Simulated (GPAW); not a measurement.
The system is Y.

```xyz
2
Lattice="3.6474 0.0000 0.0000 -1.8237 3.1587 0.0000 0.0000 0.0000 5.7306" Properties=species:S:1:pos:R:3 pbc="T T T"
Y     1.8237    1.0529    4.2980
Y     0.0000    2.1058    1.4326
```

- Program: GPAW 26.7.0
- Task: relaxation of cell and atoms
- Functional: r2SCAN
- Dispersion: D4
- Potentials or basis: GPAW PAW data sets (gpaw-data 1.2.1)
- Cutoff: 600 eV
- Basis: pw
- k mesh: 6 × 6 × 4
- Occupations: fermi-dirac, width 0.05 eV
- Spin: no spin polarisation

At the start: pressure 0.3 GPa; volume 33.01 Å³/atom.

Where does the relaxation end?

Over 5 steps the energy falls by 3.1 meV/atom and the volume is 33.19 Å³/atom (+0.5 %); space group P6_3/mmc (No. 194, to 0.05 Å).

Step by step:
```csv
step,energy change (eV),largest force (eV/Å),pressure (GPa),volume (Å³)
1,0.0000,0.0000,0.27,66.02
2,-0.0012,0.0001,0.21,66.10
3,-0.0064,0.0001,-0.17,66.65
4,-0.0064,0.0005,-0.13,66.59
5,-0.0063,0.0003,0.00,66.38
```

Final structure:
```
CELL_PARAMETERS angstrom
3.67853 0.00000 0.00000
-1.83927 3.18570 0.00000
0.00000 0.00000 5.66444
ATOMIC_POSITIONS crystal
Y 0.66667 0.33333 0.75001
Y 0.33333 0.66667 0.24999
```

Caveat: the real-space grid changes only in steps as the cell moves; the PAW data sets were made with another functional, which shifts forces and pressure a little; pairwise dispersion overbinds metals, which lowers pressure and volume.

Time and hardware: the r2SCAN+D4 cell relaxation behind this (2 atoms in its input) needed 8 min of wall time on one thread of Arm Neoverse V1. The host was shared, so the time is rough.
